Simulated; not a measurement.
## HfO2: the effect of functional

Crystal: HfO2.

```
Hf O
1.0
     0.00000    2.60766    2.60766
     2.60766    0.00000    2.60766
     2.60766    2.60766    0.00000
Hf O
1 2
Direct
  0.00000 0.00000 0.00000
  0.75000 0.75000 0.75000
  0.25000 0.25000 0.25000
```

Measurements of this composition are mostly on another form, of space group No. 14.

The cell isn't the ideal one: volume scaled by 1.06.

Alike in all runs:

| Quantity | Value |
| --- | --- |
| Program | unnamed code |
| Task | single point |
| Potentials or basis | all-electron LAPW, scalar-relativistic |
| Basis error allowed | 0.002 eV/atom |
| k mesh | 9 × 9 × 9 |
| Occupations | fermi-dirac, width 0.05 eV |
| Spin | no spin polarisation |

| functional | cutoff | gap on the mesh (eV) | pressure (GPa) |
| --- | --- | --- | --- |
| LDA | 327 eV (chosen from the basis error) | 3.46 | -27.2 |
| PBEsol | 328 eV (chosen from the basis error) | ? | ? |
| r2SCAN | 328 eV (chosen from the basis error) | 4.14 | -20.5 |

Q: What does the run with functional PBEsol give?

A: gap on the mesh 3.55 eV; pressure -21.5 GPa.

Caveats: spin-orbit coupling is left out, which moves the levels of the heavy elements; an odd mesh through Γ misses points on the zone boundary, where band edges often lie.

Wall time of the runs with 3 atoms in the input: LDA single point, 7.3 s; PBEsol single point, 7.7 s; r2SCAN single point, 9.2 s. They ran on 2 threads of Arm Neoverse V2. This isn't a like-for-like benchmark. The hosts were shared, so the times are rough. The program was a development build.
